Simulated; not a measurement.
# TiTe: starts and ends of a spin-polarised SCF, part 2 of 2

Wanted: the lowest electronic state of TiTe in this cell. One SCF may end in a higher state, so several starts are tried. The cell (4 atoms) is TiTe in the deposited crystal structure (space group P6_3/mmc). Source: COD entry 1539681, which need not be the ambient phase.

DFT PBE+U, PAW, plane waves, scalar-relativistic; U − J = 3 eV on Ti d.

### 8 A moment on one site alone, plain SCF

Contents of input.yaml:

```yaml
crystal:
  lattice:
    - [3.84200017, 0.0, 0.0]
    - [-1.92100009, 3.32726975, 0.0]
    - [0.0, 0.0, 6.403]
  atoms:
    - { symbol: Te, position: [0.33333333, 0.66666667, 0.25] }
    - { symbol: Te, position: [0.66666667, 0.33333333, 0.75] }
    - { symbol: Ti, position: [0.0, 0.0, 0.0] }
    - { symbol: Ti, position: [0.0, 0.0, 0.5], spin: 1.0 }
magnetization:
  spin_polarized: true
hamiltonian:
  xc: pbe
  pseudopotentials: { kind: paw }
  hubbard: { sites: [{ species: Ti, l: d, u_eff: 3.0 }] }
basis:
  ecutwfc: 420
kpoints:
  mp_grid: { grid: [7, 7, 4] }
scf:
  occupations: { method: fermi_dirac, width: 0.1 }
  lower_state_search: "off"
output:
  forces: true
  stress: true
```

Output:

```text
[... 16 lines as in an earlier run ...]
Magnetic group: BNS 164.85 (UNI 1315), of the structure as read, at distance tolerance 4.3e-5 Å
[... 7 lines as in an earlier run ...]
Starting moments: Σ|m| = 1 μB on 1 of 4 sites
[... 2 lines as in an earlier run ...]
iter 1 solved again at ethr=1.45e-3 eV; its pass at ethr=3.10e-3 eV (dr2=8.11e-1 eV) is discarded
SCF iter   1: F=—  HF=-18954.716770 eV  |F-HF|=—  |Δ(HF+E_count)|=         —  Δρ=1.61e-2 (↑1.54e-2 ↓1.61e-2)  dr2=8.14e-1  dr2_m=3.81e-2  M=1.246 μB ∫|m|=1.331 μB  β_m=1.00  ethr=1.45e-3  ⟨swp⟩=1.0  Hψ=10465  notcnv=0
preconditioner: auto → Kerker (q_TF=auto, 2.561 Å⁻¹)  [metal: Δε(μ)=0.010 eV  Ē_g=6.894 eV  σ=0.100 eV  W_gap=0.02  n_scr=22 (ndim 8)  ℏωp=18.4 eV  f_vac=0.000  D(μ)=4.71/eV (n_scr^D=36)]
[... 1 line as in an earlier run ...]
SCF iter   2: F=—  HF=-18954.967248 eV  |F-HF|=—  |Δ(HF+E_count)|=   2.50e-1  Δρ=1.04e-2 (↑1.03e-2 ↓1.04e-2)  dr2=3.18e-1  dr2_m=1.51e-2  M=1.475 μB ∫|m|=1.627 μB  β_m=1.00  ethr=1.45e-3  ⟨swp⟩=2.2  Hψ=2490  notcnv=0
SCF iter   3: F=—  HF=-18955.142042 eV  |F-HF|=—  |Δ(HF+E_count)|=   1.75e-1  Δρ=1.12e-2 (↑1.12e-2 ↓8.07e-3)  dr2=2.62e-1  dr2_m=2.64e-2  M=1.752 μB ∫|m|=1.944 μB  β_m=1.00  ethr=5.67e-4  ⟨swp⟩=1.8  Hψ=2490  notcnv=0
SCF iter   4: F=—  HF=-18955.268891 eV  |F-HF|=—  |Δ(HF+E_count)|=   1.27e-1  Δρ=6.90e-3 (↑6.90e-3 ↓4.44e-3)  dr2=8.48e-2  dr2_m=1.01e-2  M=1.920 μB ∫|m|=2.154 μB  β_m=1.00  ethr=4.68e-4  ⟨swp⟩=2.4  Hψ=2804  notcnv=0
SCF iter   5: F=—  HF=-18955.397683 eV  |F-HF|=—  |Δ(HF+E_count)|=   1.29e-1  Δρ=4.86e-3 (↑4.86e-3 ↓3.29e-3)  dr2=1.33e-2  dr2_m=8.43e-3  M=2.073 μB ∫|m|=2.341 μB  β_m=1.00  ethr=1.51e-4  ⟨swp⟩=2.1  Hψ=2890  notcnv=0
SCF iter   6: F=—  HF=-18955.522454 eV  |F-HF|=—  |Δ(HF+E_count)|=   1.25e-1  Δρ=3.35e-3 (↑3.35e-3 ↓2.29e-3)  dr2=7.08e-3  dr2_m=4.72e-3  M=2.150 μB ∫|m|=2.466 μB  β_m=1.00  ethr=2.38e-5  ⟨swp⟩=2.1  Hψ=3895  notcnv=0
SCF iter   7: F=—  HF=-18955.631058 eV  |F-HF|=—  |Δ(HF+E_count)|=   1.09e-1  Δρ=2.83e-3 (↑2.83e-3 ↓2.04e-3)  dr2=6.49e-3  dr2_m=2.75e-3  M=2.172 μB ∫|m|=2.537 μB  β_m=1.00  ethr=1.26e-5  ⟨swp⟩=2.0  Hψ=3220  notcnv=0
SCF iter   8: F=—  HF=-18955.719018 eV  |F-HF|=—  |Δ(HF+E_count)|=   8.80e-2  Δρ=1.92e-3 (↑1.89e-3 ↓1.92e-3)  dr2=1.99e-3  dr2_m=1.68e-3  M=2.166 μB ∫|m|=2.574 μB  β_m=0.30  ethr=1.16e-5  ⟨swp⟩=2.0  Hψ=3762  notcnv=0
Mixer restart at iter 8: flushing history
spin-set hold released at iteration 8 (site moments contracting): the magnetisation degrees of freedom join the quasi-Newton model from the next iteration; the mixer history was flushed
SCF iter   9: F=—  HF=-18955.788481 eV  |F-HF|=—  |Δ(HF+E_count)|=   6.95e-2  Δρ=2.75e-3 (↑2.75e-3 ↓2.65e-3)  dr2=4.41e-3  dr2_m=3.59e-3  M=2.157 μB ∫|m|=2.598 μB  β_m=0.44  ethr=3.55e-6  ⟨swp⟩=2.0  Hψ=2926  notcnv=0
SCF iter  10: F=—  HF=-18955.938394 eV  |F-HF|=—  |Δ(HF+E_count)|=   1.50e-1  Δρ=3.06e-3 (↑3.06e-3 ↓2.86e-3)  dr2=3.54e-3  dr2_m=4.94e-3  M=2.106 μB ∫|m|=2.659 μB  β_m=0.80  ethr=3.55e-6  ⟨swp⟩=2.5  Hψ=4083  notcnv=0
SCF iter  11: F=—  HF=-18955.979515 eV  |F-HF|=—  |Δ(HF+E_count)|=   4.11e-2  Δρ=2.52e-3 (↑1.29e-3 ↓2.52e-3)  dr2=1.32e-2  dr2_m=1.17e-3  M=2.041 μB ∫|m|=2.697 μB  β_m=0.85  ethr=3.55e-6  ⟨swp⟩=2.2  Hψ=4271  notcnv=0
SCF iter  12: F=—  HF=-18955.979919 eV  |F-HF|=—  |Δ(HF+E_count)|=   4.04e-4  Δρ=1.69e-3 (↑1.69e-3 ↓8.21e-4)  dr2=2.93e-3  dr2_m=8.64e-4  M=2.033 μB ∫|m|=2.697 μB  β_m=0.89  ethr=3.55e-6  ⟨swp⟩=2.2  Hψ=4101  notcnv=0
SCF iter  13: F=—  HF=-18955.981521 eV  |F-HF|=—  |Δ(HF+E_count)|=   1.60e-3  Δρ=9.58e-4 (↑9.58e-4 ↓2.23e-4)  dr2=1.46e-3  dr2_m=1.76e-4  M=2.019 μB ∫|m|=2.703 μB  β_m=0.95  ethr=3.55e-6  ⟨swp⟩=2.0  Hψ=3527  notcnv=0
SCF iter  14: F=—  HF=-18955.981692 eV  |F-HF|=—  |Δ(HF+E_count)|=   1.71e-4  Δρ=5.29e-4 (↑5.29e-4 ↓8.55e-5)  dr2=4.39e-4  dr2_m=5.46e-5  M=2.015 μB ∫|m|=2.706 μB  β_m=0.97  ethr=2.61e-6  ⟨swp⟩=2.0  Hψ=2286  notcnv=0
SCF iter  15: F=—  HF=-18955.981727 eV  |F-HF|=—  |Δ(HF+E_count)|=   3.50e-5  Δρ=1.08e-4 (↑1.08e-4 ↓8.65e-5)  dr2=3.97e-6  dr2_m=5.21e-6  M=2.014 μB ∫|m|=2.705 μB  β_m=0.99  ethr=7.84e-7  ⟨swp⟩=2.0  Hψ=2613  notcnv=0
SCF iter  16: F=—  HF=-18955.981748 eV  |F-HF|=—  |Δ(HF+E_count)|=   2.02e-5  Δρ=3.43e-5 (↑3.43e-5 ↓2.12e-5)  dr2=1.20e-6  dr2_m=2.23e-7  M=2.012 μB ∫|m|=2.706 μB  β_m=0.99  ethr=7.09e-9  ⟨swp⟩=2.5  Hψ=3660  notcnv=0
SCF iter  17: F=—  HF=-18955.981749 eV  |F-HF|=—  |Δ(HF+E_count)|=   1.77e-6  Δρ=2.56e-5 (↑2.56e-5 ↓6.39e-6)  dr2=1.33e-6  dr2_m=9.59e-8  M=2.012 μB ∫|m|=2.706 μB  β_m=1.00  ethr=2.14e-9  ⟨swp⟩=2.0  Hψ=3568  notcnv=0
iter 18 did not close the SCF: its close was put off for a magnetic moment that had not settled (scf_convergence_deferred on its scf_iter line)
SCF iter  18: F=-18955.981750 eV  HF=-18955.981750 eV  |F-HF|=1.52e-8  |Δ(HF+E_count)|=   2.30e-7  Δρ=7.86e-6 (↑7.86e-6 ↓3.79e-6)  dr2=4.33e-8  dr2_m=1.69e-8  M=2.012 μB ∫|m|=2.706 μB  β_m=1.00  ethr=1.79e-10  ⟨swp⟩=2.9  Hψ=7248  notcnv=0
SCF iter  19: F=-18955.981750 eV  HF=-18955.981750 eV  |F-HF|=2.70e-8  |Δ(HF+E_count)|=   7.15e-8  Δρ=4.95e-6 (↑4.95e-6 ↓1.39e-6)  dr2=3.58e-8  dr2_m=4.09e-9  M=2.012 μB ∫|m|=2.706 μB  ethr=7.73e-11  ⟨swp⟩=2.1  Hψ=6433  notcnv=0
the last iteration of the SCF fills more bands at one k-point than at another: 28 at σ=↑ k=24 and 31 at σ=↑ k=0; 27 at every k-point of σ=↓ (a band counts as filled where it holds over half of its capacity, the bands of one level by their mean; [...]
SCF 1 converged in 19 iterations: F = -18955.981750 eV  dr2 = 3.58e-8
SCF converged after 19 iterations
Magnetization: 2.0123 μB (29.0061 up, 26.9939 down)
Absolute magnetization: 2.8342 μB (∫|ρ↑−ρ↓|, with the PAW one-centre terms)
Spin contamination: 0.6948 ħ² per cell (⟨S²⟩ above its minimum at these occupations)
Per-site moments (μB) at R_I (Å): [(-0.04289055090151178, 1.1283758115272413), (-0.042890550901511754, 1.1283758115272413), (0.10490390988067057, 1.1283758115272413), (1.502713813372678, 1.1283758115272413)]
Free energy (F): -18955.981750 eV
Harris-Foulkes:  -18955.981750 eV  (|F-HF|=2.70e-8)
Internal energy: -18955.936563 eV  (E = F + TS)
E sigma→0 (E₀):  -18955.959156 eV
Entropy (-TS):   -0.045187 eV (-11.297 meV/atom)
Fermi energy:    14.603360 eV
--- Per-component energies (eV) ---
  E_band       = -660.879094
  E_kinetic    = 921.046617
  E_local      = -3587.794558  (includes V_loc(G=0)·N_el)
  E_nonlocal   = -595.520053
  E_hartree    = 2086.098680
  E_xc         = -449.152375
  E_vxc        = -459.931572  (∫ρ·V_xc dr)
  E_hubbard    = 4.199515  (on-site DFT+U / exact-exchange correction)
  E_vhub       = -0.765860  (the Hubbard potential's part of the band-sum identity)
  E_paw        = -11425.885626  (= ΣΔE_a)
  E_vpaw       = -1110.111342  (= ΣTr[D̂ρ^β])
  E_aug_tail   = -0.000177  (compensation charges beyond the density's cutoff)
  E_ewald      = -5908.928587
  E_smearing   = -0.045187  (= −TS)
  E_closure    = -0.000000  (closes the sum)
  Σ components = -18955.981750   (vs F -18955.981750, Δ=0.00e0)
--- Forces (eV/Å), atoms counted from 1 ---
  atom   1  Te     0.00000000    -0.00000000    -0.30938117
  atom   2  Te    -0.00000000     0.00000000     0.30938117
  atom   3  Ti    -0.00000000    -0.00000000     0.00000000
  atom   4  Ti     0.00000000     0.00000000     0.00000000
  max |Σ_I F_I| component: 6.94e-18 eV/Å
--- Stress (GPa, compression-positive) ---
       18.441835       0.000000      -0.000000
        0.000000      18.441835       0.000000
       -0.000000       0.000000      21.235236
  P = ⅓ Tr σ = 19.3730 GPa (193.730 kbar)
Occupation matrices written to <dir>
```

Run time: 13 s. Hardware: 2 threads of an x86-64 CPU, shared host; peak memory 0.54 GiB.

End: magnetic with very unequal moments on like atoms, site moments Ti3 0.10, Ti4 1.50 μB, total 2.01 μB per cell, no gap on the k-mesh. It lies 84.5 meV/atom above the lowest state so far (step 2).

### 9 Comparing the starts

| step | iterations | state | moments of Ti3 Ti4 (μB) | total (μB) | gap (eV) | pressure (GPa) | above lowest (meV/atom) |
| --- | --- | --- | --- | --- | --- | --- | --- |
| 2 | 19 | 1 | 1.57 1.57 | 3.96 | none | 23.3 | 0.0 |
| 3 | 20 | 2 | 1.44 -1.44 | 0.00 | none | 23.4 | 10.6 |
| 4 | 11 | 4 | 0.00 0.00 | 0.00 | none | 10.9 | 342 |
| 5 | 14 | 1 | 1.57 1.57 | 3.96 | none | 23.3 | 0.0 |
| 6 | 25 | 1 | 1.57 1.57 | 3.96 | none | 23.3 | 0.0 |
| 7 | 24 | 2 | 1.44 -1.44 | 0.00 | none | 23.4 | 10.6 |
| 8 | 19 | 3 | 0.10 1.50 | 2.01 | none | 19.4 | 84.5 |

States are numbered from the lowest. Starts by step: 2 parallel moments, plain SCF; 3 opposed moments +-, plain SCF; 4 no spin polarisation; 5 spin on, no moments given (the program may seed its own), plain SCF; 6 parallel moments scaled by 0.1, plain SCF; 7 moments +- scaled by 1.4, plain SCF; 8 a moment on one site alone, plain SCF.

The 7 runs of this session took 2.1 min in all, from 9.9 s to 35 s each.

Decimal logarithm of the largest residual (eV) by iteration, counted through all cycles of a run:

| iteration | step 2 | step 3 | step 4 | step 5 | step 6 | step 7 | step 8 |
| --- | --- | --- | --- | --- | --- | --- | --- |
| 1 | -0.3 | -0.3 | 0.6 | 0.6 | -0.2 | -0.4 | -0.1 |
| 2 | -0.5 | -0.5 | -0.3 | 0.0 | -0.5 | -0.5 | -0.5 |
| 3 | -0.8 | -0.9 | -0.8 | 0.4 | -1.0 | -1.3 | -0.6 |
| 4 | -1.7 | -1.6 | -2.0 | -0.6 | -1.9 | -1.6 | -1.1 |
| 5 | -1.6 | -2.2 | -3.1 | -0.7 | -1.9 | -1.9 | -1.9 |
| 8 | -2.0 | -1.9 | -5.2 | -2.2 | -1.5 | -2.0 | -2.7 |
| 10 | -1.2 | -1.8 | -6.8 | -3.5 | -1.0 | -1.2 | -2.3 |
| 12 | -1.3 | -0.9 | - | -6.0 | -0.5 | -0.9 | -2.5 |
| 14 | -2.5 | -2.3 | - | -7.9 | -0.2 | -0.7 | -3.4 |
| 16 | -5.0 | -4.3 | - | - | -0.1 | -0.9 | -5.9 |
| 18 | -6.5 | -6.5 | - | - | -1.5 | -2.3 | -7.4 |
| 21 | - | - | - | - | -4.5 | -5.1 | - |
| 23 | - | - | - | - | -6.1 | -6.9 | - |
| 25 | - | - | - | - | -8.1 | - | - |

### 10 Outcome

The summary covers parts 1 to 2.

| quantity | value |
| --- | --- |
| distinct states | 4 from 7 converged runs |
| lowest state from plain starts | ferromagnetic |
| its moments | Ti3 1.57, Ti4 1.57 μB |
| total moment | 3.96 μB per cell |
| gap on the k-mesh | none |
| pressure | 23.3 GPa |
| largest force | 0.000 eV/Å |
| next state | antiferromagnetic, 10.6 meV/atom higher |
| highest state | non-magnetic (no spin polarisation), 342 meV/atom higher |

What this shows: Distinct end states: 4, from 7 converged runs. Switching spin polarisation off costs 342 meV/atom in free energy, smearing entropy included. The best antiferromagnetic state lies 10.6 meV/atom above the best ferromagnetic one; partly filled bands take part, so the difference isn't exchange alone. A lower state than any found can't be excluded. Only plain starts are compared here, and they miss the lowest state known: a later run (whole orbital fillings typed, symmetry off, plain SCF) ends 5.8 meV/atom lower, ferromagnetic.
